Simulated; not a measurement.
Band alignment of van der Waals layers

Plane-wave DFT, PBE (D3 dispersion in the geometry where needed), scalar-relativistic PAW potentials, cutoff 420 eV, no spin-orbit coupling; no spin polarisation. Each layer was relaxed alone in vacuum; layers built from a prototype may never have been made or may have a lower form. Levels count down from the vacuum level.

| layer | valence top (eV) | conduction bottom (eV) |
| --- | --- | --- |
| HC (P-3m1 as a slab, built from a prototype) | 4.72 | 1.28 |
| HfS₂ (P-3m1 as a slab, built from a prototype) | 6.34 | 5.13 |
| SnSe₂ (P-3m1 as a slab) | 5.96 | 5.19 |
| P (Pmna as a slab) | 4.92 | 4.19 |

**Question.** Line the vacuum levels up. What type is each pair, where do electrons and holes collect, and what gap is left across the pair?

**Answer.**
```tsv
pair	type	electrons	holes	highest valence top to lowest conduction bottom (eV)
HC / HfS₂	III (broken)	HfS₂	HC	-0.41
HC / SnSe₂	III (broken)	SnSe₂	HC	-0.47
HC / P	II (staggered), close call	P	HC	0.53
HfS₂ / SnSe₂	I (straddling), close call	SnSe₂	SnSe₂	0.77
HfS₂ / P	III (broken)	HfS₂	P	-0.21
SnSe₂ / P	III (broken)	SnSe₂	P	-0.27
```

Electrons fall to the conduction band that lies deepest under vacuum, holes rise to the shallowest valence band. Type II parts the carriers (detectors, tunnel transistors once the gap left is small), type I gathers them (emitters), and in type III charge moves over until a dipole builds up, so the rule fails there. It holds best for weak coupling; no stack was computed, and quasiparticle corrections widen the gap of a free layer by about 1 eV or more. That can turn type III into II. A close call has an offset or a gap across the pair under 0.1 eV in size, or puts a carrier in the layer whose edges move out most (as a rule the one with the wider gap) by a margin that the corrections can undo; such pairs can change type.

Spin-orbit coupling, left out, can lift the valence top by a tenth of an eV or more in selenides, tellurides and layers of other heavy elements.

Cost: about 5.5 core-minutes for the runs cited, on AMD EPYC 7R43 (Zen 3), Arm Neoverse V1, Intel Xeon Processor @ 2.70GHz (shared hosts).